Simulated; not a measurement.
## Where the states of CuI lie

Space group P6_3mc (No. 186). a = 4.244 Å, b = 4.244 Å, c = 6.988 Å, α = 90.00°, β = 90.00°, γ = 120.00°
| atom | site | symmetry | x | y | z |
| --- | --- | --- | --- | --- | --- |
| Cu | 2b | 3m. | 0.6667 | 0.3333 | 0.8727 |
| I | 2b | 3m. | 0.6667 | 0.3333 | 0.5023 |

The runs use the primitive cell with vectors (4.244, 0.000, 0.000), (-2.122, 3.675, 0.000), (0.000, 0.000, 6.988) Å, to which the k mesh refers.

Structure from Materials Project entry mp-569346 (possibly hypothetical), not relaxed further.

Spin–orbit coupling is left out, though it moves levels of the heavy atoms by tenths of an eV or more.

Method: DFT, PBE, all-electron LAPW, scalar-relativistic.

Sampling and basis: a Γ-centred 7×7×4 k mesh, Fermi–Dirac smearing of 0.02 eV, basis error target 0.5 meV/atom, no spin polarisation.

States per eV and cell, averaged over 0.4 eV, from -5.8 to 4.8 eV, with energies (bin centres) from the valence-band top; empty bins are left out. The partial columns, the largest 3 alone, are projections on Löwdin-orthogonalised atomic shells (those that the program's projection atoms carry: the occupied ones and, for some elements, an empty d or f shell; other empty shells have no column), summed over atoms of an element. Weights on diffuse s and p shells depend on that basis and aren't pure angular character.

```json
{"E (eV)": "-5.7", "total": "1.99", "Cu 3d": "0.06", "I 5p": "1.47", "Cu 4s": "0.43"}
{"E (eV)": "-5.3", "total": "5.81", "Cu 3d": "0.30", "I 5p": "4.18", "Cu 4s": "1.19"}
{"E (eV)": "-4.9", "total": "1.38", "Cu 3d": "0.19", "I 5p": "0.95", "Cu 4s": "0.19"}
{"E (eV)": "-4.5", "total": "3.56", "Cu 3d": "0.50", "I 5p": "2.88", "Cu 4s": "0.12"}
{"E (eV)": "-4.1", "total": "6.80", "Cu 3d": "1.58", "I 5p": "5.04", "Cu 4s": "0.09"}
{"E (eV)": "-3.7", "total": "10.46", "Cu 3d": "3.49", "I 5p": "6.84", "Cu 4s": "0.03"}
{"E (eV)": "-2.1", "total": "18.74", "Cu 3d": "18.43", "I 5p": "0.06", "Cu 4s": "0.11"}
{"E (eV)": "-1.7", "total": "12.59", "Cu 3d": "11.66", "I 5p": "0.56", "Cu 4s": "0.08"}
{"E (eV)": "-1.3", "total": "8.51", "Cu 3d": "6.64", "I 5p": "1.57", "Cu 4s": "0.07"}
{"E (eV)": "-0.9", "total": "7.20", "Cu 3d": "4.82", "I 5p": "2.14", "Cu 4s": "0.05"}
{"E (eV)": "-0.5", "total": "2.56", "Cu 3d": "1.50", "I 5p": "0.99", "Cu 4s": "0.01"}
{"E (eV)": "-0.1", "total": "0.41", "Cu 3d": "0.22", "I 5p": "0.18", "Cu 4s": "0.00"}
{"E (eV)": "1.5", "total": "0.01", "Cu 3d": "0.00", "I 5p": "0.00", "Cu 4s": "0.01"}
{"E (eV)": "1.9", "total": "0.08", "Cu 3d": "0.00", "I 5p": "0.01", "Cu 4s": "0.05"}
{"E (eV)": "2.3", "total": "0.39", "Cu 3d": "0.01", "I 5p": "0.06", "Cu 4s": "0.22"}
{"E (eV)": "2.7", "total": "2.68", "Cu 3d": "0.04", "I 5p": "0.41", "Cu 4s": "1.20"}
{"E (eV)": "3.1", "total": "4.34", "Cu 3d": "0.06", "I 5p": "0.73", "Cu 4s": "1.83"}
{"E (eV)": "3.5", "total": "2.23", "Cu 3d": "0.03", "I 5p": "0.39", "Cu 4s": "0.87"}
{"E (eV)": "3.9", "total": "0.53", "Cu 3d": "0.01", "I 5p": "0.07", "Cu 4s": "0.15"}
{"E (eV)": "4.3", "total": "4.75", "Cu 3d": "0.05", "I 5p": "0.31", "Cu 4s": "0.54"}
{"E (eV)": "4.7", "total": "2.71", "Cu 3d": "0.02", "I 5p": "0.16", "Cu 4s": "0.31"}
```

Task: Which of the resolved shells contributes most in the top eV of the valence band?

Result: Cu 3d, with 64 % of all states there; I 5p follows with 33 %.

Task: Where is the centre of the filled Cu 3d states between -13 eV and the top of the filled states?

Result: -1.94 eV from the valence-band top.

The run behind this (4 atoms in its input) needed 3.1 min of wall time on one thread (processor not recorded). Command: `dft run input.yaml --threads 1 --pin off --max-ram 4096MiB --backend cpu --events-out ev --progress --plain --runs-dir out`. The program was a development build.
